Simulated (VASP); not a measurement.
# HfS2 (P-3m1) in VASP: a series of runs, part 2 of 2

VASP 6.6.1.

**3. Single point, r2SCAN**

Contents of POSCAR:

```
HfS2
1.0
    3.6396641800      0.0000000000      0.0000000000
   -1.8198320900      3.1520416411      0.0000000000
    0.0000000000      0.0000000000      6.0555624700
Hf S
1 2
Direct
    0.0000000000      0.0000000000      0.0000000000
    0.6666666667      0.3333333333      0.7641306039
    0.3333333333      0.6666666667      0.2358693961
```

Contents of INCAR.step1:

```
PREC = Accurate
ENCUT = 550
ISMEAR = 0
SIGMA = 0.01
LREAL = False
LASPH = True
NELM = 120
NBANDS = 18
GGA = PE
ALGO = Normal
EDIFF = 1E-5
LWAVE = True
LCHARG = False
GGA_COMPAT = False
LUSENCCL = False
```

Contents of INCAR.step2:

```
PREC = Accurate
ENCUT = 550
EDIFF = 1E-6
ISMEAR = 0
SIGMA = 0.01
LREAL = False
LASPH = True
NELM = 120
ALGO = Normal
ISIF = 2
LWAVE = False
LCHARG = False
METAGGA = R2SCAN
LMIXTAU = True
NBANDS = 18
ISTART = 1
GGA_COMPAT = False
LUSENCCL = False
```

Contents of KPOINTS:

```
Automatic mesh
0
Gamma
  6 6 4
```

Potentials or basis: VASP PAW PBE potentials, release 64 (Hf_pv, S).

Run with:

```sh
cat potpaw_PBE.64/Hf_pv/POTCAR potpaw_PBE.64/S/POTCAR > POTCAR
cp INCAR.step1 INCAR
mpirun -np 1 vasp_std > vasp.out
cp INCAR.step2 INCAR
mpirun -np 1 vasp_std > vasp.out
```

OUTCAR:

```text
PREC = Accurate
   ENCUT = 550
   EDIFF = 1E-6
   ISMEAR = 0
   LREAL = False
   LASPH = True
   NELM = 120
   ISIF = 2
   METAGGA = R2SCAN
   ISTART = 1

 ion  position               nearest neighbor table
   1  0.000  0.000  0.000-   2 2.54   3 2.54   3 2.54   2 2.54   2 2.54   3 2.54
   2  0.667  0.333  0.764-   1 2.54   1 2.54   1 2.54
   3  0.333  0.667  0.236-   1 2.54   1 2.54   1 2.54

  LATTYP: Found a hexagonal cell.
 ALAT       =     3.6396641800
 C/A-ratio  =     1.6637695596

  Lattice vectors:

 A1 = (   3.6396641800,   0.0000000000,   0.0000000000)
 A2 = (  -1.8198320900,   3.1520416411,   0.0000000000)
 A3 = (   0.0000000000,   0.0000000000,   6.0555624700)

Analysis of symmetry for initial positions (statically):
=====================================================================
 Subroutine PRICEL returns:
 Original cell was already a primitive cell.

 Routine SETGRP: Setting up the symmetry group for a
 hexagonal supercell.

 Subroutine GETGRP returns: Found 12 space group operations
 (whereof 12 operations were pure point group operations)
 out of a pool of 24 trial point group operations.

The static configuration has the point symmetry D_3d.

Analysis of symmetry for dynamics (positions and initial velocities):
=====================================================================
 Subroutine PRICEL returns:
 Original cell was already a primitive cell.

 Routine SETGRP: Setting up the symmetry group for a
 hexagonal supercell.

 Subroutine GETGRP returns: Found 12 space group operations
 (whereof 12 operations were pure point group operations)
 out of a pool of 24 trial point group operations.

The dynamic configuration has the point symmetry D_3d.

 Subroutine INISYM returns: Found 12 space group operations
 (whereof 12 operations are pure point group operations),
 and found     1 'primitive' translations

[... 111 lines left out ...]
   EFERMI_NEDOS =   21; number of points for ismear=-14 and -15
   IALGO  =     38    algorithm
   IMIX   =      4    mixing-type and parameters
     AMIX     =   0.40;   BMIX     =  1.00
     AMIX_MAG =   1.60;   BMIX_MAG =  1.00
  volume/ion in A,a.u.               =      23.16       156.27
  Fermi-wavevector in a.u.,A,eV,Ry     =   1.115869  2.108686 16.941474  1.245163
  Thomas-Fermi vector in A             =   2.252478
   LORBIT       =      0    0 simple, 1 ext, 2 COOP (PROOUT), +10 PAW based schemes
   METAGGA = R2SCAN    functional components
   LHFCALC =     F    Hartree Fock is set to
   AEXX    =    0.0000 exact exchange contribution
   IVDW    =     0    specifies the selected vdW correction
   LEPSILON=     F    determine dielectric tensor
   LRPA    =     F    only Hartree local field effects (RPA)
 non-spin polarized calculation
 Gauss-broadening in eV      SIGMA  =   0.01
  energy-cutoff  :      550.00
  volume of cell :       69.47
 maximum number of plane-waves:      2046
   NGX = 13   NGY = 13   NGZ = 23

 number of electron      21.9999999 magnetization

 Free energy of the ion-electron system (eV)
  ---------------------------------------------------
  ext. energy  EPLUGINS =         0.00000000
  ---------------------------------------------------
  free energy    TOTEN  =       -66.63124537 eV

  energy without entropy =      -66.63124537  energy(sigma->0) =      -66.63124537

 E-fermi :   2.7180     XC(G=0):  -9.9412

 val. band max:        2.5676817509   @ k =   0.1667   0.0000   0.0000
 cond. band min:       4.1374335130   @ k =   0.5000   0.0000   0.5000
 fundamental gap:      1.5697517622
 Fermi energy:         2.7180219431

 k-point     1 :       0.0000    0.0000    0.0000
  band No.  band energies     occupation
      1     -29.1971      2.00000
      2     -29.0807      2.00000
      3     -29.0807      2.00000
      4     -10.9237      2.00000
      5      -9.2244      2.00000
      6      -2.0096      2.00000
[... 481 lines left out ...]
      5      -9.3463      2.00000
      6      -1.1424      2.00000
[... 10 lines left out ...]
     17      11.4889      0.00000
     18      12.0705      0.00000

------------------------ aborting loop because EDIFF is reached ----------------------------------------

  FORCE on cell =-STRESS in cart. coord.  units (eV):
  Direction    XX          YY          ZZ          XY          YZ          ZX
  --------------------------------------------------------------------------------------
  -------------------------------------------------------------------------------------
  Total        0.0374875      0.0374875      0.0709057     -0.0000000      0.0000000      0.0000000
  in kB        0.8645486      0.8645486      1.6352491     -0.0000000      0.0000000      0.0000000
  external PRESSURE =       1.1214488 kB  Pullay stress =       0.0000000 kB

 VOLUME and BASIS-vectors are now :
 -----------------------------------------------------------------------------
  energy-cutoff  :      550.00
  volume of cell :       69.47
      direct lattice vectors                 reciprocal lattice vectors
     3.639664180  0.000000000  0.000000000     0.274750623  0.158627346 -0.000000000
    -1.819832090  3.152041641  0.000000000     0.000000000  0.317254692  0.000000000
     0.000000000  0.000000000  6.055562470     0.000000000 -0.000000000  0.165137426

 POSITION                                       TOTAL-FORCE (eV/Angst)
 -----------------------------------------------------------------------------------
      0.00000      0.00000      0.00000        -0.000000      0.000000     -0.000000
      1.81983      1.05068      4.62724         0.000000      0.000000      0.007078
     -0.00000      2.10136      1.42832         0.000000     -0.000000     -0.007078
 -----------------------------------------------------------------------------------
    total drift:                                0.000000      0.000000      0.000000

  FREE ENERGIE OF THE ION-ELECTRON SYSTEM (eV)
  ---------------------------------------------------
  free  energy   TOTEN  =       -66.6312453730 eV

  energy  without entropy=      -66.6312453730  energy(sigma->0) =      -66.63124537
```

OUTCAR.step1:

```text
PREC = Accurate
   ENCUT = 550
   ISMEAR = 0
   LREAL = False
   LASPH = True
[... 726 lines left out ...]
      0.00000      0.00000      0.00000         0.000000      0.000000      0.000000
      1.81983      1.05068      4.62724        -0.000000     -0.000000     -0.153722
     -0.00000      2.10136      1.42832         0.000000      0.000000      0.153722
 -----------------------------------------------------------------------------------
    total drift:                                0.000000     -0.000000      0.000000

  FREE ENERGIE OF THE ION-ELECTRON SYSTEM (eV)
  ---------------------------------------------------
  free  energy   TOTEN  =       -22.9009726374 eV

  energy  without entropy=      -22.9009726374  energy(sigma->0) =      -22.90097264
```

OSZICAR.step1:

```text
N       E                     dE             d eps       ncg     rms          rms(c)
DAV:   1     0.912170724242E+02    0.91217E+02   -0.11321E+04   864   0.114E+03
DAV:   2    -0.192083317824E+02   -0.11043E+03   -0.10765E+03  1116   0.234E+02
DAV:   3    -0.246690632037E+02   -0.54607E+01   -0.54399E+01  1104   0.451E+01
DAV:   4    -0.247400742719E+02   -0.71011E-01   -0.70965E-01  1186   0.594E+00
DAV:   5    -0.247414836188E+02   -0.14093E-02   -0.14092E-02  1170   0.781E-01    0.494E+01
DAV:   6    -0.229996674558E+02    0.17418E+01   -0.41811E+00   960   0.100E+01    0.365E+01
DAV:   7    -0.229681268685E+02    0.31541E-01   -0.16610E+00  1030   0.725E+00    0.375E+00
DAV:   8    -0.229036885476E+02    0.64438E-01   -0.29459E-01   916   0.296E+00    0.178E+00
DAV:   9    -0.229007925490E+02    0.28960E-02   -0.27541E-02  1094   0.979E-01    0.752E-01
DAV:  10    -0.229008939635E+02   -0.10141E-03   -0.32129E-03  1006   0.289E-01    0.435E-01
DAV:  11    -0.229009658861E+02   -0.71923E-04   -0.11347E-04  1128   0.753E-02    0.888E-02
DAV:  12    -0.229009726374E+02   -0.67513E-05   -0.20412E-05   888   0.251E-02
   1 F= -.22900973E+02 E0= -.22900973E+02  d E =-.159611E-35
```

Wall time 77 s (1 × NVIDIA H100 80GB with 1 thread of AMD EPYC 7R13 (Zen 3), shared host); peak memory 1.3 GiB.

What came out:

| Quantity | Value |
| --- | --- |
| Free energy | -66.6312 eV |
| Pressure | 0.1 GPa |
| Largest force | 0.007 eV/Å |
| Band gap on the k mesh | 1.57 eV (least direct gap 2.34 eV) |

Forces in eV/Å, atoms in the order of the input:
```
Hf   0.000  0.000  0.000
S    0.000  0.000  0.007
S    0.000  0.000 -0.007
```

Levels at points of the mesh, in eV from the valence-band top:
| k point | band 8 | band 9 | band 10 | band 11 | band 12 | band 13 | band 14 | band 15 |
| --- | --- | --- | --- | --- | --- | --- | --- | --- |
| (0.00, 0.00, 0.00) | -2.81 | -0.02 | -0.01 | -0.01 | 2.41 | 2.41 | 3.15 | 5.99 |
| (0.50, 0.00, 0.00) | -2.49 | -2.37 | -1.76 | -1.26 | 1.71 | 4.50 | 4.55 | 6.88 |
| (0.00, 0.00, 0.50) | -2.79 | -1.58 | -0.10 | -0.10 | 2.38 | 2.38 | 3.45 | 6.31 |
| (0.50, 0.00, 0.50) | -2.60 | -2.27 | -1.09 | -0.90 | 1.57 | 4.48 | 4.59 | 6.42 |

Caveat: the PAW data sets were made with another functional, which shifts forces and pressure a little; spin-orbit coupling is left out, which moves the levels of the heavy elements.
